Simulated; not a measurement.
The system is BaMn2Sb2.

```
Ba Sb Mn
1.0
    -2.26515    2.26515    6.47191
     2.26515   -2.26515    6.47191
     2.26515    2.26515   -6.47191
Ba Sb Mn
1 2 2
Direct
  0.00000 0.00000 0.00000
  0.36377 0.36377 0.00000
  0.63623 0.63623 0.00000
  0.25000 0.75000 0.50000
  0.75000 0.25000 0.50000
```

The cell is a database's computed one.

Base run:

| Item | Value |
| --- | --- |
| Program | unnamed code |
| Functional | PBE |
| Potentials or basis | built-in PAW |
| Cutoff | 420 eV (not typed: the program's choice for these potentials) |
| k mesh | 7 × 7 × 7 |
| Occupations | fermi-dirac, width 0.05 eV |
| Spin | collinear spin, ferromagnetic start |
| Starting moments | [0.0, 0.0, 0.0, 6.0, 6.0] μB |
| Fixed moment | 12 μB |

Its results: pressure 9.6 GPa; site moments Ba +0.37; Sb +0.26; Mn +4.36 μB; largest force 1.720 eV/Å.

Question: The run is repeated on the same cell with these changes: fixed moment from 12 μB to 10 μB; moments at the start from [0.0, 0.0, 0.0, 6.0, 6.0] to [0.0, 0.0, 0.0, 5.0, 5.0]. What comes out?

Answer: Pressure 5.2 GPa; site moments Ba +0.18; Sb +0.09; Mn +4.13 μB; largest force 0.811 eV/Å.

Caveats: the total moment is fixed, so each spin has its own Fermi level; only a ferromagnetic start was run, and an antiferromagnetic order may lie lower in energy; the thresholds are loose for stress; forces of over 1 eV/Å show positions far from the minimum, so gaps and moduli don't describe the material at rest (some runs).

Of two timed runs behind this (PBE single point; inputs of 5 atoms), the shorter took 18 s of wall time and the longer 34 s, on 2 threads of Arm Neoverse V2. Launch command: `dft run input.yaml --threads 2 --pin off --max-ram 5632MiB --backend cpu --events-out ev --progress --plain --runs-dir out`. The hosts were shared, and the program was a development build.
